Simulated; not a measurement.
Runs of the program on TiPd. The structure is cubic, space group Pm-3m (No. 221). Conventional cell: a = 3.180 Å, b = 3.180 Å, c = 3.180 Å, α = 90.00°, β = 90.00°, γ = 90.00°. Pd (site symmetry m-3m) has 8 Ti at 2.75 Å as nearest neighbours. Ti (site symmetry m-3m) has 8 Pd at 2.75 Å as nearest neighbours.

```csv
task,level,cell,k mesh,cutoff (eV),pressure (GPa),relaxed volume (Å³/atom)
band structure,RPBE,as given,8 × 8 × 8,254,3.2,-
relaxation of cell and atoms,RPBE+D4,relaxed,8 × 8 × 8,-,0.0,15.82
relaxation of cell and atoms,PBEsol+D3(BJ),relaxed,8 × 8 × 8,-,0.0,14.79
band structure,LDA,as given,8 × 8 × 8,253,(a),-
```

Alike in all rows: potentials or basis all-electron LAPW, scalar-relativistic; no spin polarisation; smearing fermi-dirac 0.05 eV; basis error allowed 0.001 eV/atom.

**Question.** Fill in the values left out.

**Answer.** (a) -11.5.

Runs at the PBE level aren't shown here.

Cost: 4 timed runs behind this (inputs of 2 atoms) needed 19 to 65 s of wall time each, on one thread of Intel Xeon at 2.5 GHz (Skylake/Cascade Lake). The hosts were shared with other jobs. The program was a development build.
